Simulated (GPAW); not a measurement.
Runs of GPAW 26.7.0 on Al. The structure is hexagonal, space group P6_3/mmc (No. 194). The conventional cell has a = 2.812 Å, b = 2.812 Å, c = 4.867 Å, α = 90.00°, β = 90.00°, γ = 120.00°. Al (site symmetry -6m2) is surrounded by 12 Al at 2.81 to 2.93 Å. This isn't the form of Al at room conditions, which is fcc.

```tsv
level	gap on the mesh (eV)	pressure (GPa)	relaxed volume (Å³/atom)
PBEsol+D3(BJ)	none	-0.1	15.74
PBEsol+D3(BJ)+ATM	none	0.0	15.79
PBEsol+D4	none	0.1	(b)
PBEsol+D3	none	0.1	16.01
PBEsol	none	0.0	(a)
```

Alike in all rows: task relaxation of cell and atoms; potentials or basis PAW data sets generated in the run's folder for this functional, pw; no spin polarisation; cell relaxed; k mesh 11 × 11 × 6; cutoff (eV) 600; smearing fermi-dirac 0.05 eV.

**Question.** Estimate the missing entries.

**Answer.** (a) 16.34; (b) 15.95.

Caveats: the real-space grid changes only in steps as the cell moves; pairwise dispersion overbinds metals, which lowers pressure and volume (some runs).

A gap of «none» marks a metal or a gap under the smearing width.

Cost: 5 timed runs behind this (inputs of 2 atoms) took 34 to 47 s of wall time each (median 37 s), on one thread of Intel Xeon 6975P-C (Granite Rapids). Of these: PBEsol+D3(BJ) cell relaxation, 34 s; PBEsol cell relaxation, 47 s. This isn't a like-for-like benchmark. The hosts were shared with other jobs, which can slow a run.
